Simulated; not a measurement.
Input and command of a calculation (plane waves; scalar-relativistic PAW potentials unless the input names others):

```yaml
crystal:
  lattice:
    - [-2.5410113134, 0.0, 0.0]
    - [-1.2705056567, -2.2005803487, 0.0]
    - [-1.5882591214, -0.9169818313, 12.6098865131]
  atoms:
    - { symbol: B, position: [0.5712238935, 0.5712238935, 0.229044332] }
    - { symbol: B, position: [0.4323238935, 0.4323238935, 0.5623776653] }
    - { symbol: B, position: [0.2934238935, 0.2934238935, 0.8957109987] }
    - { symbol: B, position: [0.3073405602, 0.3073405602, 0.0623776653] }
    - { symbol: B, position: [0.1684405602, 0.1684405602, 0.3957109987] }
    - { symbol: B, position: [0.0295405602, 0.0295405602, 0.729044332] }
    - { symbol: "N", position: [0.6232372198, 0.6232372198, 0.1042223347] }
    - { symbol: "N", position: [0.4843372198, 0.4843372198, 0.437555668] }
    - { symbol: "N", position: [0.3454372198, 0.3454372198, 0.7708890013] }
    - { symbol: "N", position: [-0.0573461135, -0.0573461135, 0.937555668] }
    - { symbol: "N", position: [0.2204538865, 0.2204538865, 0.2708890013] }
    - { symbol: "N", position: [0.0815538865, 0.0815538865, 0.6042223347] }
basis:
  ecutwfc: 420
kpoints:
  mp_grid: { grid: [10, 10, 2] }
hamiltonian:
  xc: b3-lyp
scf:
  occupations: { method: gaussian, width: 0.05 }
  max_iter: 100
output:
  forces: true
  eigenvalues: true
  stress: true
```

```bash
dft run input.yaml --threads 2 --pin off --max-ram 5120MiB --backend cpu --events-out ev --progress --plain --runs-dir out
```

Task: What will the program do with this input?

Result: The program refuses it, because of an unknown functional (hamiltonian.xc: "pbesol" → "b3-lyp"; the functional meant is spelt b3lyp). With the sound run's settings it is accepted.

Abridged log:
```
Error: YAML parse error: error: line 24 column 7: hamiltonian.xc: unknown variant `b3-lyp`, expected one of `lda`, `lda-pw`, `pw92`, `pbe`, `pbesol`, `rpbe`, `revpbe`, `blyp`, `pbe0`, `revpbe0`, `b3lyp`, `b3lyp5`, `hse06`, `wpbeh`, `hiss`, `lc_wpbe`, `cam_b3lyp`, `hf`, `r2scan`, `r2scanh`, `r2scan0`, `r2scan50`
  --> <input>:24:7
   |
22 |   mp_grid: { grid: [10, 10, 2] }
23 | hamiltonian:
24 |   xc: b3-lyp
   |       ^ hamiltonian.xc: unknown variant `b3-lyp`, expected one of `lda`, `lda-pw`, `pw92`, `pbe`, `pbesol`, `rpbe`, `revpbe`, `blyp`, `pbe0`, `revpbe0`, `b3lyp`, `b3lyp5`, `hse06`, `wpbeh`, `hiss`, `lc_wpbe`, `cam_b3lyp`, `hf`, `r2scan`, `r2scanh`, `r2scan0`, `r2scan50`
25 | scf:
26 |   occupations: { method: gaussian, width: 0.05 }
   |
```